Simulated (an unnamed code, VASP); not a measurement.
## Two plane-wave programs on GaAs

```
As Ga
1.0
     3.99359    0.00000    0.00000
    -1.99680    3.45855    0.00000
     0.00000    0.00000    6.58611
As Ga
2 2
Cartesian
  1.9968 1.1529 5.7564
  0.0000 2.3057 2.4633
  1.9968 1.1529 3.2929
  0.0000 2.3057 6.5860
```

Measurements of this composition are mostly on another form, of space group No. 216.

Alike in both runs: task single point; functional PBE; k mesh 8 × 8 × 4; occupations gaussian, width 0.028 eV; no spin polarisation.

```csv
,VASP,unnamed code
version,VASP 6.6.1,unnamed code
potentials or method,"VASP PAW PBE potentials, release 64 (As, Ga_d)",unnamed-code PAW
plane-wave cutoff (eV),520,420
valence electrons in the cell,36,56
```

|  | VASP | unnamed code | unnamed code less VASP |
| --- | --- | --- | --- |
| gap on the k mesh at the Fermi level (eV) | 0.47 | 0.47 | -0.004 |
| least direct gap on the mesh (eV) | 0.47 | 0.47 | -0.004 |
| pressure (GPa) | 2.9 | 2.7 | -0.20 |
| largest component of the traceless stress (GPa) | 0.07 | 0.08 | +0.005 |
| rms of the force components (eV/Å) | 0.008 | 0.008 | -0.0004 |

Atom by atom the forces differ by 0.000 eV/Å (rms over components). The two sets of potentials don't hold the same shells in valence.

A k mesh can miss the band edges. PBE gaps usually lie below the measured ones, often by a third to a half.

Cost of the runs:

- unnamed code: 6.9 s of wall time on 2 threads of an Intel Xeon at 2.5 GHz (Skylake/Cascade Lake), started by `dft run input.yaml --threads 2 --pin off --max-ram 5632MiB --backend cpu --events-out ev --progress --plain --runs-dir out`.

Each run was timed once on a host shared with other jobs, which can slow it. A time includes anything else that the run computed. The unnamed code was a development build.
